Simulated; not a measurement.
Put GaPt in Fm-3m (No. 225): Ga on 4a; Pt on 4b. The cell of GaPt is invented: species swapped into a database cell of WN, with Ga on the W sites and Pt on the N sites.

Computed with an electronic-structure code, DFT PBE, scalar-relativistic, plane waves, PAW. Cutoff 420 eV, Γ-centred mesh, Gaussian smearing, no spin polarisation.

Energies over the elements count from the elements' standard structures at the same level, with no fitted energy shifts.

**Question.** Give the relaxed lattice parameters and positions.

**Answer.**

Space group Fm-3m (No. 225). a = 5.168 Å, b = 5.168 Å, c = 5.168 Å, α = 90.00°, β = 90.00°, γ = 90.00°
```tsv
atom	site	symmetry	x	y	z
Ga	4a	m-3m	0.0000	0.0000	0.0000
Pt	4b	m-3m	0.5000	0.0000	0.0000
```

It has the rock salt type. Ga is surrounded by 6 Pt at 2.58 Å; Pt has 6 Ga at 2.58 Å.

**Question.** And its energy and gap?

**Answer.** The energy over the elements is −0.36 eV/atom and the gap on the 18×18×18 mesh of the 2-atom cell is 0 eV (a metal).

The last run used Gaussian smearing of 0.10 eV. Spin–orbit coupling, which can matter for Pt, is left out. A structure relaxed within its symmetry needn't be a true minimum. Another cell of GaPt relaxed alike, in P2_13 (a Materials Project cell), lies 264 meV/atom lower, so this cell isn't the stable form at this level.

Wall time of the runs, where recorded: PBE single point (2 atoms), 3.7 s; PBE cell relaxation (3 runs, 2 to 8 atoms), 16 s to 7.9 min each. They ran on one thread of Intel Xeon at 2.5 GHz (Skylake/Cascade Lake). The times give a sense of scale, and aren't a controlled comparison. The hosts were shared, so the times are rough. The program was a development build.
